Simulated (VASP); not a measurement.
The system is SiO2.

```xyz
6
Lattice="4.2332 0.0000 0.0000 0.0000 4.2332 0.0000 0.0000 0.0000 2.6935" Properties=species:S:1:pos:R:3 pbc="T T T"
Si    0.0000    0.0000    0.0000
Si    2.1166    2.1166    1.3467
O     3.4155    0.8177    1.3467
O     1.2989    1.2989    0.0000
O     0.8177    3.4155    1.3467
O     2.9343    2.9343    0.0000
```

The cell comes from a database or a generator and needn't be the stable form of this composition.

Base run:

| Item | Value |
| --- | --- |
| Program | VASP 6.6.1 |
| Functional | r2SCAN |
| Potentials or basis | VASP PAW PBE potentials, release 64 (Si, O) |
| Cutoff | 520 eV |
| k mesh | 6 × 6 × 10 |
| Occupations | gaussian, width 0.02 eV |
| Spin | no spin polarisation |

Its results: band gap on the k mesh 5.96 eV, direct.

Q: The run is repeated on the same cell with these changes: functional from r2SCAN to TB-mBJ. What comes out?

A: Band gap on the k mesh 6.49 eV, direct.

Not every run made on this cell is shown here.

Wall-clock times with 6 atoms in the input: TB-mBJ band structure, 49 s; r2SCAN band structure, 64 s. They ran on 2 MPI ranks of Intel Xeon 6975P-C (Granite Rapids). The times give a sense of scale, and aren't a controlled comparison. The hosts were shared, so the times are rough.
